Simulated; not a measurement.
RbScS$_{2}$, DFT, PBEsol, all-electron LAPW, scalar-relativistic, run on 1 thread of Arm Neoverse V2 on a shared host.

The cell is a measured one (Crystallography Open Database entry 2020008); the temperature and pressure of the measurement aren't taken into account, and nothing was relaxed. The listed cell was then made from it by scaling, straining or moving an atom.

Command: `dft run input.yaml --threads 1 --pin off --max-ram 4096MiB --backend cpu --events-out ev --progress --plain --runs-dir out`

```yaml
crystal:
  lattice:
    - [1.9340993483, 1.1166527793, 7.552]
    - [-1.9340993483, 1.1166527793, 7.552]
    - [0.0, -2.2333055587, 7.552]
  atoms:
    - { symbol: Rb, position: [0.0, 0.0, 0.0] }
    - { symbol: Sc, position: [0.5, 0.5, 0.5] }
    - { symbol: S, position: [0.22811, 0.22811, 0.22811] }
    - { symbol: S, position: [0.77189, 0.77189, 0.77189] }
kpoints:
  mp_grid: { grid: [9, 9, 9] }
  band_path:
    path:
      - [0.0, 0.0, 0.0]
      - [0.5, 0.5, 0.5]
      - [0.8187579132, 0.1812420868, 0.5]
      - [0.5, -0.1812420868, 0.1812420868]
      - [0.5, 0.0, 0.0]
      - [0.0, 0.0, 0.0]
      - [0.3406210434, -0.3406210434, 0.0]
      - [0.6593789566, 0.0, 0.3406210434]
      - [0.5, 0.0, 0.5]
    npoints: 5
scf:
  occupations: { method: fermi_dirac, width: 0.01 }
hamiltonian:
  xc: pbesol
  pseudopotentials: { kind: all_electron, lapw: { basis_error: 0.0005 } }
output:
  forces: true
  stress: true
  eigenvalues: true
```

Q: How large is the problem that the program sets up?

A: 85 irreducible k-points, 769 plane waves at Γ, 40 bands.

Q: Estimate the wall time and the peak memory.

A: 81 s of wall time for 10 SCF iterations, with a peak of 0.76 GiB. Times on shared machines scatter by tens of per cent.
